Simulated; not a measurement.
Electric field gradients in InP

Computed with an electronic-structure code, DFT PBE, scalar-relativistic, plane waves, PAW. Cutoff 420 eV, 12×12×6 k-points (Γ-centred), fixed occupations. No spin polarisation.

Relaxed structure:
```
CELL_PARAMETERS angstrom
4.20706 0.00000 0.00000
-2.10353 3.64342 0.00000
0.00000 0.00000 6.90251
ATOMIC_POSITIONS crystal
In 0.66667 0.33333 0.50010
In 0.33333 0.66667 0.00010
P 0.66667 0.33333 0.87490
P 0.33333 0.66667 0.37490
```

Spin–orbit coupling is left out, which matters for gradients at heavy nuclei.

Question: Give V_zz (10²¹ V/m²) and the asymmetry η at each distinct site.

Answer:
| atom | V_zz | η |
| --- | --- | --- |
| In (atom 1) | 0.386 | 0.00 |
| P (atom 3) | 0.241 | 0.00 |

This wurtzite form isn't the usual stable structure of the compound.

Cost: 1 run of about 0.84 core-minutes, on Arm Neoverse V1 (shared hosts).